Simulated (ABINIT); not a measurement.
NbB2, 3 atoms in the cell. The structure is hexagonal, space group P6/mmm (No. 191). The conventional cell has a = 3.086 Å, b = 3.086 Å, c = 3.306 Å, α = 90.00°, β = 90.00°, γ = 120.00°. Around Nb (site symmetry 6/mmm) lie 12 B at 2.43 Å. B (site symmetry -6m2) has 3 B at 1.78 Å as nearest neighbours. 

```yaml
Program: ABINIT 10.8.3 (patched build)
Task: equation of state
Functional: PBEsol
Potentials_or_basis: PseudoDojo NC SR PBEsol v0.4.1 standard
Cutoff: 1116 eV
k_mesh: 10 × 10 × 8
Occupations: fermi-dirac, width 0.05 eV
Spin: no spin polarisation
```

Potentials or basis: PseudoDojo NC SR PBEsol v0.4.1 standard.

The run is started by

```bash
$ abinit run.abi > log 2>&1
```

Hardware: 1 thread of Intel(R) Xeon(R) Platinum 8375C CPU @ 2.90GHz (Ice Lake) (shared host).

**Question.** How long does it take, and how much memory?

**Answer.** Wall time 9.4 min on 1 thread of Intel(R) Xeon(R) Platinum 8375C CPU @ 2.90GHz (Ice Lake) (shared host), peak memory 0.13 GiB. Counts: scf iterations 52, mpi ranks 1, k points 70, bands 14, plane waves 2186.
